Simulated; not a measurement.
Structures of MgSe: which is lowest?

Plane-wave DFT with scalar-relativistic PAW potentials, cutoff 500 eV, Γ-centred meshes chosen by cell and gap, Gaussian smearing with energies taken to zero width. Every cell was relaxed (cell and atoms) in a run of its own, within the symmetry of its start. Functional: r2SCAN.

Relaxed structures (starts from databases or built by putting these elements on another compound's sites):
A. F-43m, 2 atoms in the computed cell, a = 5.947 Å; sites (symmetry × multiplicity) Mg -43m × 4, Se -43m × 4; start: built
B. P6_3mc, 4 atoms in the computed cell, a = 4.226 Å, c = 6.802 Å; sites (symmetry × multiplicity) Mg 3m. × 2, Se 3m. × 2; start: built

Q: Rank them by energy. Could pressure change the order?

A:
| structure | group | E − E(lowest) (meV/atom) | V (Å³/atom) | gap on mesh (eV) |
| --- | --- | --- | --- | --- |
| B | P6_3mc | 0.0 | 26.30 | 3.34 |
| A | F-43m | 5.2 | 26.29 | 3.33 |

B is lowest, 5 meV/atom under A. The two lowest differ in volume by under 3 %, too little for a first-order estimate of what pressure does to that pair (other pairs aren't weighed here); with rigid cells even 3 % in favour of the higher one would need about 1 GPa. Other structures may lie lower than all of these, and vibrations aren't counted.

Time and hardware: of two timed runs behind this (r2SCAN cell relaxation; inputs of 2 to 4 atoms), the shorter took 5.9 s of wall time and the longer 15 s, on one thread of AMD EPYC 9R45 (Zen 5) or Intel Xeon 6975P-C (Granite Rapids). The hosts were shared, and the program was a development build.
